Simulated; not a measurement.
The system is CaSe.

```
Se Ca
1.0
     0.00000    2.95600    2.95600
     2.95600    0.00000    2.95600
     2.95600    2.95600    0.00000
Se Ca
1 1
Direct
  0.50000 0.50000 0.50000
  0.00000 0.00000 0.00000
```

Base run:

* Program: an electronic-structure code
* Functional: LDA
* Potentials or basis: all-electron LAPW, scalar-relativistic
* Cutoff: 170 eV (chosen from the basis error)
* Basis error allowed: 0.001 eV/atom
* k mesh: 8 × 8 × 8
* Occupations: fermi-dirac, width 0.05 eV
* Spin: no spin polarisation

Its results: band gap on the k mesh 1.87 eV, indirect (least direct gap 2.82 eV); pressure -3.1 GPa.

Problem. The run is repeated on the same cell with these changes: functional from LDA to r2SCAN. What comes out?

Solution. Band gap on the k mesh 2.49 eV, indirect (least direct gap 3.44 eV); pressure 0.6 GPa.

r2SCAN gives the wider gap, since meta-GGAs in the generalised Kohn-Sham scheme recover part of the derivative discontinuity.

Wall time of the runs with 2 atoms in the input: LDA band structure, 7.9 s; r2SCAN band structure, 19 s. They ran on one thread of AMD EPYC 7R43 (Zen 3). Each time covers all that its run computed. The hosts were shared with other jobs. The program was a development build.
